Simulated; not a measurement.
## ZrAl4C4: ²⁷Al nuclear quadrupole resonance

Cell: a Materials Project structure (computed, not necessarily an observed phase), atoms as given.

Space group P-3m1 (No. 164); a = 3.3557, c = 22.1081 Å, γ = 120.00°.

```csv
site,Wyckoff,site symmetry,x,y,z
Zr,2d,3m.,0.3333,0.6667,0.0614
Al3,2d,3m.,0.3333,0.6667,0.5450
Al5,2c,3m.,0.0000,0.0000,0.8347
Al7,2c,3m.,0.0000,0.0000,0.6485
Al9,2d,3m.,0.3333,0.6667,0.7324
C11,1b,-3m.,0.0000,0.0000,0.5000
C12,2c,3m.,0.0000,0.0000,0.7465
C13,1a,-3m.,0.0000,0.0000,0.0000
C14,2d,3m.,0.6667,0.3333,0.3666
C16,2d,3m.,0.6667,0.3333,0.1251
```

One atom of each set is listed.

Level of theory: DFT, PBE, plane waves and PAW, scalar-relativistic, 420 eV cutoff, Γ-centred 11×11×2 k-points, Fermi–Dirac smearing 0.05 eV.

²⁷Al: I = 5/2, Q = 146.6 mb (year-2017 value). Static lattice, zero field.

Question: At which frequencies do the ²⁷Al NQR lines lie?

Answer: For I = 5/2 and η = 0 the lines are 3|C_Q|/20 and twice that; η pulls their ratio below 2.

| site | atoms | V_zz (10²¹ V/m²) | C_Q (MHz) | η | line frequencies (MHz) |
| --- | --- | --- | --- | --- | --- |
| Al3 | 2 | -3.67 | -13.0 | 0.00 | 1.95, 3.90 |
| Al5 | 2 | -3.04 | -10.8 | 0.00 | 1.62, 3.24 |
| Al7 | 2 | 4.45 | 15.8 | 0.00 | 2.36, 4.73 |
| Al9 | 2 | 4.94 | 17.5 | 0.00 | 2.63, 5.26 |

An axis of threefold or higher order runs through Al3, Al5, Al7 and Al9, so V_zz lies along it and η is zero.

The largest force is 0.4 eV/Å, so the atoms aren't at the calculated equilibrium and relaxing them would move these values. With no gap above 0.1 eV, as in a metal, the gradients converge slowly in k; expect changes of a tenth or more on a denser mesh.

Cost: the run behind this (18 atoms in its input) needed 48 s on one thread of Arm Neoverse V1. Command: `dft run input.yaml --threads 1 --pin off --max-ram 2560MiB --backend cpu --events-out ev --progress --plain --runs-dir out`. The host was shared, and the program was a development build.
